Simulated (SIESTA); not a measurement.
**SiO2 in SIESTA: the effect of functional**

SiO2:

```
Si O
1.0
     4.91656    0.00000    0.00000
    -2.45828    4.25786    0.00000
     0.00000    0.00000    5.43163
Si O
3 6
Cartesian
  2.3049 0.0000 3.6211
  1.3058 2.2618 0.0000
  -1.1524 1.9961 1.8105
  3.2409 0.6154 2.4561
  2.7632 2.4989 0.6455
  1.3708 1.1435 4.2666
  0.3049 1.7589 1.1650
  0.7826 3.6424 4.7861
  -1.0875 3.1144 2.9756
```

The cell comes from a database or a generator and needn't be the stable form of this composition.

Alike in all runs:

| Quantity | Value |
| --- | --- |
| Program | SIESTA 5.4.2 |
| Task | band structure |
| Basis | DZP (energy shift 0.003 Ry) |
| Grid cutoff | 800 Ry |
| Energy shift | 0.003 Ry |
| k mesh | 6 × 6 × 5 |
| Occupations | fermi-dirac, width 0.05 eV |
| Spin | no spin polarisation |

| functional | potentials or basis | gap on the mesh (eV) | pressure (GPa) | largest force (eV/Å) |
| --- | --- | --- | --- | --- |
| LDA | PseudoDojo 0.4 standard (LDA files) | 5.88 | -0.8 | 0.24 |
| PBEsol | PseudoDojo 0.4 standard (PBEsol files) | 5.93 | 4.5 | 0.54 |
| AM05 | PseudoDojo 0.4 standard (PBEsol files) | ? | ? | ? |
| WC | PseudoDojo 0.4 standard (PBEsol files) | 5.98 | 4.7 | 0.53 |
| PW91 | PseudoDojo 0.4 standard (PBE files) | 6.05 | 7.6 | 0.64 |
| revPBE | PseudoDojo 0.4 standard (PBE files) | 6.20 | 8.9 | 0.66 |
| RPBE | PseudoDojo 0.4 standard (PBE files) | 6.22 | 9.2 | 0.66 |
| BLYP | PseudoDojo 0.4 standard (PBE files) | 6.12 | 10.5 | 0.71 |

Q: What does the run with functional AM05 give?

A: gap on the mesh 6.05 eV; pressure 5.1 GPa; largest force 0.51 eV/Å.

Caveats: the basis of atomic orbitals isn't converged, which shifts pressures, moduli and gaps; the potentials were made for another functional, which shifts forces and pressure (some runs).

Runs at the PBE level aren't shown here.

Timing: 8 timed runs behind this (inputs of 9 atoms) took 1.9 to 2 min of wall time each (median 2 min), on one thread of AMD EPYC 7R43 (Zen 3). Among them: WC band structure, 1.9 min; PBEsol band structure, 1.9 min; LDA band structure, 1.9 min; AM05 band structure, 2 min; BLYP band structure, 2 min; PW91 band structure, 2 min. Each time covers all that its run computed. The hosts were shared with other jobs.
